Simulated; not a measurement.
The calculation used DFT PBE, scalar-relativistic, plane waves, PAW. All cells share a 420 eV cutoff and Γ-centred k meshes spaced at most about 0.3 Å⁻¹ (2π included). No spin polarisation.

These are static total energies at zero pressure.

Two relaxed structures of CdS:

A.

```yaml
crystal:
  lattice:
    - [0.00000, 2.96321, 2.96321]
    - [2.96321, 0.00000, 2.96321]
    - [2.96321, 2.96321, 0.00000]
  atoms:
    - { symbol: Cd, position: [0.00000, 0.00000, 0.00000] }
    - { symbol: S, position: [0.75000, 0.75000, 0.75000] }
```

B.

```yaml
crystal:
  lattice:
    - [-4.04237, 4.04237, 4.04237]
    - [4.04237, -4.04237, 4.04237]
    - [4.04237, 4.04237, -4.04237]
  atoms:
    - { symbol: Cd, position: [0.32147, 0.32147, 0.32147] }
    - { symbol: Cd, position: [0.00000, 0.00000, 0.67853] }
    - { symbol: Cd, position: [0.00000, 0.67853, 0.00000] }
    - { symbol: Cd, position: [0.67853, 0.00000, 0.00000] }
    - { symbol: S, position: [0.67383, 0.67383, 0.67383] }
    - { symbol: S, position: [0.00000, 0.00000, 0.32617] }
    - { symbol: S, position: [0.00000, 0.32617, 0.00000] }
    - { symbol: S, position: [0.32617, 0.00000, 0.00000] }
```

**Question.** Which form is favoured at zero pressure, and by what margin per atom?

**Answer.** A is lower, by 113 meV/atom. A has the zinc blende type, space group F-43m (No. 216), 26.0 Å³/atom and a gap of 1.04 eV on its mesh; B has space group I-43m (No. 217), 33.0 Å³/atom and a gap of 1.50 eV. The denser one is the lower, and pressure would at first widen the difference. In A, Cd is surrounded by 4 S at 2.57 Å; S has 4 Cd at 2.57 Å. In B, Cd has 1 S at 2.47 Å and 3 S at 2.62 Å; S is surrounded by 1 Cd at 2.47 Å and 3 Cd at 2.62 Å. Origin: A, reached from a cell as deposited in COD, among other starts; B, invented. Shaken at random and relaxed again, B came back. The lowest form computed isn't among them: it has the wurtzite type, space group P6_3mc (No. 186), 26.0 Å³/atom, is reached from a cell as deposited in COD and lies 1 meV/atom below the best shown. Checks on B: no imaginary mode at Γ (other wave vectors untested).

Kohn–Sham gaps at this level usually fall short of measured ones. Some types were kept out of the candidates beforehand, so the set may lack a known form.

Both structures keep every atom four-coordinate with nearly the same mean Cd–S distance, so the 113 meV/atom penalty of B probably stems from bond angles and longer-range electrostatics rather than from lost bonds. The coordinates of B describe Cd₄S₄ cubes joined corner to corner along the body diagonals. Angles inside each cube are close to right angles, far from the tetrahedral ideal, and the small rings bring like-charged ions closer together than in zinc blende. The links between cubes are the short bonds at 2.47 Å, as expected when strained ring bonds take more p character and leave more s character for the outward bond. The wider gap of B probably reflects narrower bands in the open framework, not stronger bonding.

Wurtzite and zinc blende share the same local tetrahedra and differ only in stacking, hence their near-degeneracy; the order found agrees with wurtzite as the usual form of CdS, but a 1 meV/atom difference is too small to establish it. The comparison doesn't address the known transition to rocksalt under pressure.
